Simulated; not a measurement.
# TiSi2 (Immm): further runs

Runs on TiSi2. Level: PBEsol. Tasks: relaxation of cell and atoms.

Everything below comes from runs of the program. Logs are shortened: lines on timing, memory, paths and dates and some standing lists are left out, and cuts for length are marked.

**1. The crystal as given**

The structure is orthorhombic, space group Immm (No. 71). The conventional cell has a = 2.946 Å, b = 3.424 Å, c = 8.424 Å, α = 90.00°, β = 90.00°, γ = 90.00°. Around Ti (site symmetry mmm) lie 10 Si at 2.67 to 2.78 Å and 2 Ti at 2.95 Å. Si (site symmetry mm2) has 7 Si at 2.63 to 2.95 Å and 5 Ti at 2.67 to 2.78 Å as nearest neighbours.

The cell comes from a database or a generator and needn't be the stable form of this composition.

**2. Relaxation of cell and atoms, PBEsol, target pressure 10 GPa, at which the enthalpy is minimised**

input.yaml reads:

```yaml
crystal:
  lattice:
    - [-1.472872, 1.71213, 4.212083]
    - [1.472872, -1.71213, 4.212083]
    - [1.472872, 1.71213, -4.212083]
  atoms:
    - { symbol: Ti, position: [0.0, 0.0, 0.0] }
    - { symbol: Si, position: [0.670078, 0.670078, 0.0] }
    - { symbol: Si, position: [0.329922, 0.329922, 0.0] }
hamiltonian:
  xc: pbesol
  pseudopotentials: { kind: paw }
kpoints:
  mp_grid: { grid: [12, 12, 12] }
scf:
  occupations: { method: fermi_dirac, width: 0.05 }
output:
  forces: true
  stress: true
  eigenvalues: true
relax:
  f_tol: 0.01
  max_steps: 40
  cell: { stress_tol: 0.05, p_target: 10.0 }
```

Potentials or basis: built-in PAW.

The run is started by

```bash
> dft run input.yaml --threads 2 --pin off --max-ram 5632MiB --backend cpu --events-out ev --progress --plain --runs-dir out
```

Output:

```text
Warning: RAYON_NUM_THREADS=2 ignored (pool sized by the plan → 2); use --threads N
basis.fft_grid_basis auto: the FFT boxes are laid along the combinations [[1, 0, 1], [0, 1, 1], [0, 0, 1]] of the cell's own vectors, 3.424, 2.946 and 4.779 Å long. The dense box has 24×20×32 points. Along the cell's own vectors, as sized, it would have 32×32×32, 2.13 times as many. Of the 8 symmetry operations that the crystal satisfies within crystal.symmetry.tolerance (time reversal apart; of a slab, those that keep its plane) the dense box along the cell's own vectors carries 8, and the one as laid loses 6 of those. basis.fft_grid_basis: typed keeps the cell's own vectors: state it where this run's energies or levels are differenced outside the engine with another run's, or held beside a run that keeps those vectors.
Engine: dft, x86_64-unknown-linux-gnu
Pseudopotentials: kind: paw
Pseudopotential: Ti, paw, valence charge 12, recommended cutoff 420 eV (normal), Ti.paw
Pseudopotential: Si, paw, valence charge 4, recommended cutoff 420 eV (normal), Si.paw
Functional definition: PBEsol
  exchange = pbesol_x
  correlation = pbesol_c
Crystal: 3 atoms, lattice volume = 42.487 Å³
Basis set: ecut = 420 eV, 839 PW (Γ), FFT grids on a1+a3, a2+a3, a3, exchange–correlation on 48×40×64 points (8 copies of the dense FFT grid, shifted against one another)
Bands: 14, of which v1, the nominal top of the filled ones, is band 10 counted from 1 (9 counted from 0)
Symmetry: 8 space group operations
Space group: Immm (ITA 71), of the structure as read, at distance tolerance 3.5e-5 Å
k-points: 280 of 1728
Non-local potential: Ti, projectors of the file, l = 0: 3, l = 1: 2, l = 2: 3, l = 3: 1
Non-local potential: Si, projectors of the file, l = 0: 2, l = 1: 2, l = 2: 2
PAW form: soft (Blöchl's): semilocal exchange-correlation on the pseudo side does not see the compensation charge
PAW frozen core: Ti, regenerated for the run's functional, and the local potential with it (the file was generated under x = pbe(κ = 0.804, μ = 0.2195149727645171), c = pbe(β = 0.06672455060314922))
PAW frozen core: Si, regenerated for the run's functional, and the local potential with it (the file was generated under x = pbe(κ = 0.804, μ = 0.2195149727645171), c = pbe(β = 0.06672455060314922))
PAW one-centre angular grid: Ti, 590 points (default); XC on 64 Gauss nodes
PAW one-centre angular grid: Si, 110 points (default); XC on 64 Gauss nodes
Initial density: superposition of atomic densities (neutral atoms: chi_scale 0, normalization atom), corrected by the library's trained network
Initial wavefunctions: pseudopotential atomic-orbital guess
Functional: x = pbesol(κ = 0.804, μ = 0.12345679012345678), c = pbesol(β = 0.046)
SCF iter   1: F=—  HF=-3718.391108 eV  |F-HF|=—  |Δ(HF+E_count)|=         —  Δρ=5.34e-3  dr2=1.30e-2  ethr=1.77e-3  ⟨swp⟩=5.1  Hψ=21986  notcnv=0
preconditioner: auto → Kerker (q_TF=auto, 2.406 Å⁻¹)  [metal: Δε(μ)=0.023 eV  Ē_g=6.594 eV  σ=0.050 eV  W_gap=0.11  n_scr=10 (ndim 8)  ℏωp=19.7 eV  f_vac=0.000  D(μ)=1.37/eV (n_scr^D=10)]
SCF iter   2: F=—  HF=-3718.388326 eV  |F-HF|=—  |Δ(HF+E_count)|=   2.78e-3  Δρ=2.99e-3  dr2=4.89e-3  ethr=6.52e-5  ⟨swp⟩=2.0  Hψ=7175  notcnv=0
SCF iter   3: F=—  HF=-3718.387063 eV  |F-HF|=—  |Δ(HF+E_count)|=   1.26e-3  Δρ=9.68e-4  dr2=4.47e-4  ethr=2.44e-5  ⟨swp⟩=2.3  Hψ=5400  notcnv=0
SCF iter   4: F=—  HF=-3718.386973 eV  |F-HF|=—  |Δ(HF+E_count)|=   8.99e-5  Δρ=2.45e-4  dr2=2.23e-5  ethr=2.23e-6  ⟨swp⟩=3.0  Hψ=6712  notcnv=0
SCF iter   5: F=—  HF=-3718.386952 eV  |F-HF|=—  |Δ(HF+E_count)|=   2.05e-5  Δρ=4.84e-5  dr2=5.30e-7  ethr=1.11e-7  ⟨swp⟩=2.6  Hψ=5803  notcnv=0
SCF iter   6: F=-3718.386952 eV  HF=-3718.386952 eV  |F-HF|=1.28e-8  |Δ(HF+E_count)|=   5.66e-9  Δρ=7.45e-6  dr2=2.40e-8  ethr=5.00e-10  ⟨swp⟩=5.0  Hψ=17112  notcnv=0
[... 62 lines left out ...]
SCF 7 converged in 5 iterations: F = -3718.329226 eV  dr2 = 2.91e-12
relax step   7: F+E_penalty+E_count = -3718.32922564 eV  Δ(F+E_penalty+E_count) = +4.743e-4 eV  max|allowed force component| = 1.474e-4 eV/Å  Δτ_max = 0.0000 Å  P = +9.984 GPa  Ω = 39.029 Å³  stress off target by 1.66e-2 GPa  SCF on the basis re-selected at this cell (its energy is not comparable with the rows above)  (5 SCF iters)
basis re-selected at this cell: Δ(F+E_penalty+E_count) = +4.743e-4 eV, ΔP = -0.015 GPa vs the last step (what re-selecting the basis moved, of the pressure what is left beyond the Pulay correction that the steps carried, after the strain that the cell walked since its last selection, with what the two solves' SCF thresholds leave and, on support functions, any second-order correction that the steps lacked; it is no measure of the basis error at this ecutwfc). This SCF's stress stands 1.66e-2 GPa from its target on what of the cell is left free (relax.cell.stress_tol is 5.00e-2 GPa) and its largest allowed force component is 1.47e-4 eV/Å (relax.f_tol is 1.00e-2 eV/Å): within both
SCF converged after 5 iterations
Free energy (F): -3718.329226 eV
Harris-Foulkes:  -3718.329226 eV  (|F-HF|=1.82e-12)
Internal energy: -3718.319367 eV  (E = F + TS)
E sigma→0 (E₀):  -3718.324296 eV
Entropy (-TS):   -0.009859 eV (-3.286 meV/atom)
Fermi energy:    13.603931 eV
--- Per-component energies (eV) ---
  E_band       = -84.406527
  E_kinetic    = 365.134731
  E_local      = -981.108898  (includes V_loc(G=0)·N_el)
  E_nonlocal   = 60.287914
  E_hartree    = 435.358833
  E_xc         = -212.317014
  E_vxc        = -223.380663  (∫ρ·V_xc dr)
  E_paw        = -2020.639522  (= ΣΔE_a)
  E_vpaw       = -176.057467  (= ΣTr[D̂ρ^β])
  E_aug_tail   = 0.000132  (compensation charges beyond the density's cutoff)
  E_ewald      = -1365.238048
  E_core_change = 0.202506  (= ΣΔE_core)
  E_smearing   = -0.009859  (= −TS)
  E_closure    = 0.000000  (closes the sum)
  Σ components = -3718.329226   (vs F -3718.329226, Δ=0.00e0)
--- Forces (eV/Å), atoms counted from 1 ---
  atom   1  Ti     0.00000000     0.00000000     0.00000000
  atom   2  Si     0.00000000     0.00000000    -0.00014739
  atom   3  Si     0.00000000     0.00000000     0.00014739
  max |Σ_I F_I| component: 0.00e0 eV/Å
--- Stress (GPa, compression-positive) ---
        9.984042       0.000000       0.000000
        0.000000       9.983455       0.000000
        0.000000       0.000000       9.983425
  P = ⅓ Tr σ = 9.9836 GPa (99.836 kbar)
--- Band table (eV; the first three rows and the last of 280) ---
  k-point 0: bands = ["-42.1112", "-18.5915", "-18.5574", "-18.2519", "0.4870", "8.5153", "9.5807", "11.2774", "12.8510", "14.4971", "15.7559", "16.2811", "17.0120", "17.8487"]
  k-point 1: bands = ["-42.1069", "-18.5866", "-18.5629", "-18.2835", "0.7098", "8.7037", "9.4387", "11.1098", "12.8471", "13.9017", "15.3850", "16.1177", "17.5962", "17.7794"]
  k-point 2: bands = ["-42.0952", "-18.5770", "-18.5733", "-18.3685", "1.3654", "9.0682", "9.1703", "10.7576", "12.8554", "12.8665", "14.1184", "16.5428", "17.5670", "18.0302"]
  k-point 279: bands = ["-42.1107", "-18.6088", "-18.5585", "-18.2524", "1.7502", "4.4296", "12.1273", "12.2728", "13.1525", "14.0777", "15.8120", "16.3481", "16.4135", "17.7081"]
--- Relaxed structure (6 steps of the walk, 6 accepted, 1 SCFs on fresh bases) ---
  F+E_penalty+E_count = -3718.32922564 eV   max|allowed force component| = 1.474e-4 eV/Å   (the final SCF, on the basis selected at the relaxed cell)
  cell:  # Å, volume = 39.0289 Å³
    - [-1.4296197986669634, 1.6680890585783419, 4.09153918873862]
    - [1.4296197986669634, -1.6680890585783419, 4.09153918873862]
    - [1.4296197986669634, 1.6680890585783419, -4.09153918873862]
  atoms:
    - { symbol: Ti, position: [6.810450430427328e-20, 6.810450430427348e-20, 1.975236240484649e-34] }
    - { symbol: Si, position: [0.6699536948100352, 0.6699536948100352, -5.263644349583819e-34] }
    - { symbol: Si, position: [0.3300463051899646, 0.3300463051899646, -4.4360099281343245e-34] }
```

Wall time 71 s (2 threads of Intel Xeon at 2.50GHz (Skylake/Cascade Lake), shared host); peak memory 0.5 GiB.

Results:

- Free energy: -3718.3292 eV
- Relaxed volume: 13.01 Å³/atom
- Relaxed cell: a = 4.644 Å, b = 4.644 Å, c = 4.644 Å, α = 144.14°, β = 137.90°, γ = 56.47°
- Space group after relaxing (to 0.05 Å): Immm (No. 71)
- Energy change on relaxing (the enthalpy is what falls): +19.2 meV/atom
- Ionic steps: 7
- Pressure after relaxing: 10.0 GPa
- Band gap on the k mesh: none (metal or under the smearing width)

Step by step:
```tsv
step	energy change (eV)	largest force (eV/Å)	volume (Å³)
1	0.0000	0.0668	42.49
2	0.1288	0.1798	38.13
3	0.0489	0.0398	39.17
4	0.0552	0.0001	39.06
5	0.0574	0.0001	39.03
6	0.0573	0.0003	39.03
7	0.0577	0.0001	39.03
```

Final structure:
```yaml
crystal:
  lattice:
    - [-1.42962, 1.66809, 4.09154]
    - [1.42962, -1.66809, 4.09154]
    - [1.42962, 1.66809, -4.09154]
  atoms:
    - { symbol: Ti, position: [0.00000, 0.00000, 0.00000] }
    - { symbol: Si, position: [0.66995, 0.66995, 0.00000] }
    - { symbol: Si, position: [0.33005, 0.33005, 0.00000] }
```

Caveat: the plane-wave basis is chosen anew once the cell has moved, so the energies of steps on either side of that aren't comparable; the PAW data sets come from PBE, with cores solved anew for the run's functional, which leaves a small shift of forces and pressure.

**3. Relaxation of cell and atoms, PBEsol, target pressure 20 GPa, at which the enthalpy is minimised**

Edit input.yaml of step 2 so:

```diff
@@ -23,2 +23,2 @@
   max_steps: 40
-  cell: { stress_tol: 0.05, p_target: 10.0 }
+  cell: { stress_tol: 0.05, p_target: 20.0 }
```

Potentials or basis: built-in PAW.

The run is started by

```bash
> dft run input.yaml --threads 2 --pin off --max-ram 5632MiB --backend cpu --events-out ev --progress --plain --runs-dir out
```

It took 71 s on 2 threads of Intel Xeon at 2.50GHz (Skylake/Cascade Lake), shared host; peak memory 0.5 GiB.

The run converged. Its results:

```
Free energy                                            : -3718.1598 eV
Relaxed volume                                         : 12.40 Å³/atom
Relaxed cell                                           : a = 4.576 Å, b = 4.576 Å, c = 4.576 Å, α = 144.31°, β = 137.89°, γ = 56.36°
Space group after relaxing (to 0.05 Å)                 : Immm (No. 71)
Energy change on relaxing (the enthalpy is what falls) : +75.7 meV/atom
Ionic steps                                            : 7
Pressure after relaxing                                : 20.0 GPa
Band gap on the k mesh                                 : none (metal or under the smearing width)
```

Step by step:
```tsv
step	energy change (eV)	largest force (eV/Å)	volume (Å³)
1	0.0000	0.0668	42.49
2	0.2988	0.2475	36.69
3	0.2117	0.0664	37.32
4	0.2261	0.0078	37.20
5	0.2271	0.0009	37.19
6	0.2265	0.0001	37.19
7	0.2272	0.0002	37.19
```

Final structure:
```cif
data_structure
_symmetry_space_group_name_H-M 'P 1'
_symmetry_Int_Tables_number 1
_cell_length_a 4.5757
_cell_length_b 4.5757
_cell_length_c 4.5757
_cell_angle_alpha 144.307
_cell_angle_beta 137.887
_cell_angle_gamma 56.360
_cell_volume 37.19
loop_
_atom_site_label
_atom_site_type_symbol
_atom_site_fract_x
_atom_site_fract_y
_atom_site_fract_z
_atom_site_occupancy
Ti1 Ti 0.00000 0.00000 0.00000 1
Si1 Si 0.67026 0.67026 0.00000 1
Si2 Si 0.32974 0.32974 0.00000 1
```

Levels at points of the mesh, in eV from the Fermi level:
```tsv
k point	band 8	band 9	band 10	band 11	band 12	band 13
(0.00, 0.00, 0.00)	-2.47	-0.84	1.01	2.15	2.85	3.58
(0.00, 0.00, -0.50)	-4.46	-3.18	-1.57	-0.53	3.37	3.47
(0.00, -0.50, 0.00)	-3.62	-1.12	-0.57	0.99	3.04	4.07
(0.00, -0.50, -0.50)	-3.98	-0.84	1.19	2.39	3.03	4.25
(-0.50, -0.50, -0.50)	-1.38	-0.54	0.46	2.36	2.92	3.08
```

Caveat: the plane-wave basis is chosen anew once the cell has moved, so the energies of steps on either side of that aren't comparable; the PAW data sets come from PBE, with cores solved anew for the run's functional, which leaves a small shift of forces and pressure.

**4. Relaxation of cell and atoms, PBEsol, target pressure 30 GPa, at which the enthalpy is minimised**

Edit input.yaml of step 3 so:

```diff
@@ -20,2 +20,6 @@
   eigenvalues: true
+  write_density: true
+  write_potential: true
+  elf: true
+  volumetric_format: npy
 relax:
@@ -23,2 +27,2 @@
   max_steps: 40
-  cell: { stress_tol: 0.05, p_target: 20.0 }
+  cell: { stress_tol: 0.05, p_target: 30.0 }
```

The run is started by

```bash
> dft run input.yaml --threads 2 --pin off --max-ram 5632MiB --backend cpu --events-out ev --progress --plain --runs-dir out
```

Wall time 85 s (2 threads of Intel Xeon at 2.50GHz (Skylake/Cascade Lake), shared host); peak memory 0.52 GiB.

It converged, with:

```yaml
Free_energy: -3717.9296 eV
Relaxed_volume: 11.90 Å³/atom
Relaxed_cell: a = 4.519 Å, b = 4.519 Å, c = 4.519 Å, α = 144.45°, β = 137.87°, γ = 56.27°
Space_group_after_relaxing_to_0.05_Å: Immm (No. 71)
Energy_change_on_relaxing_the_enthalpy_is_what_falls: +152.5 meV/atom
Ionic_steps: 7
Pressure_after_relaxing: 30.0 GPa
Band_gap_on_the_k_mesh: none (metal or under the smearing width)
```

The path:
```tsv
step	energy change (eV)	largest force (eV/Å)	volume (Å³)
1	0.0000	0.0668	42.49
2	0.3073	0.2113	36.62
3	0.4981	0.0831	35.49
4	0.4569	0.0342	35.71
5	0.4569	0.0057	35.71
6	0.4565	0.0004	35.71
7	0.4574	0.0003	35.71
```

Final structure:
```yaml
crystal:
  lattice:
    - [-1.37940, 1.62406, 3.98477]
    - [1.37940, -1.62406, 3.98477]
    - [1.37940, 1.62406, -3.98477]
  atoms:
    - { symbol: Ti, position: [0.00000, 0.00000, 0.00000] }
    - { symbol: Si, position: [0.67044, 0.67044, 0.00000] }
    - { symbol: Si, position: [0.32956, 0.32956, 0.00000] }
```

Levels at points of the mesh, in eV from the Fermi level:
```tsv
k point	band 6	band 7	band 8	band 9	band 10	band 11	band 12	band 13	band 14
(0.00, 0.00, 0.00)	-5.48	-4.00	-2.59	-0.92	1.12	2.13	3.00	3.73	4.70
(0.00, 0.00, -0.50)	-6.18	-5.69	-4.40	-3.27	-1.67	-0.48	3.57	3.64	3.68
(0.00, -0.50, 0.00)	-8.61	-3.78	-3.71	-1.19	-0.63	0.98	3.11	4.26	4.69
(0.00, -0.50, -0.50)	-10.04	-4.73	-4.07	-0.90	1.29	2.51	3.16	4.46	4.50
(-0.50, -0.50, -0.50)	-9.54	-1.75	-1.42	-0.62	0.44	2.49	3.08	3.33	4.43
```

Caveat: the volume moved by over 15 %; the plane-wave basis is chosen anew once the cell has moved, so the energies of steps on either side of that aren't comparable; the PAW data sets come from PBE, with cores solved anew for the run's functional, which leaves a small shift of forces and pressure.

**5. Summary**

```tsv
cell	target pressure (GPa)	gap on the mesh (eV)	pressure (GPa)
relaxed to 10 GPa	10	none	10.0
relaxed to 20 GPa	20	none	20.0
relaxed to 30 GPa	30	none	30.0
```

Alike in all rows: task relaxation of cell and atoms; level PBEsol; potentials or basis built-in PAW; no spin polarisation; k mesh 12 × 12 × 12; cutoff (eV) 420; smearing fermi-dirac 0.05 eV.

Caveats: the plane-wave basis is chosen anew once the cell has moved, so the energies of steps on either side of that aren't comparable; the PAW data sets come from PBE, with cores solved anew for the run's functional, which leaves a small shift of forces and pressure; the volume moved by over 15 % (some runs).

Absolute energies hang on the potentials; compare differences alone.
